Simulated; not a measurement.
Wires are cut from relaxed bulk TaRu (Pm-3m, 15.98 Å³/atom, gap on the mesh 0.00 eV); atoms and period are relaxed, and energies count from that bulk.

The calculation used an electronic-structure code, DFT PBE, scalar-relativistic, plane waves, PAW.

Cutoff 420 eV, Gaussian smearing of 0.05 eV, energies at zero smearing, symmetry of each start kept, no spin polarisation.

```
                             start atoms k mesh excess energy (eV per host atom) line energy (eV/Å) period (Å) gap on the mesh (eV)
[110] wire, 10 host atoms a period     10  1×1×12                             1.529               3.551       4.307                     0
[110] wire, 20 host atoms a period     20  1×1×12                             1.021               4.688       4.357                     0
```

Spin-orbit coupling is left out, which matters for the bands of heavy elements.

Each run keeps its start's symmetry and one magnetic start, so lower states can exist.

Cost: 2 runs of about 62 core-minutes in all, on Intel Xeon 6975P-C (Granite Rapids) (shared hosts).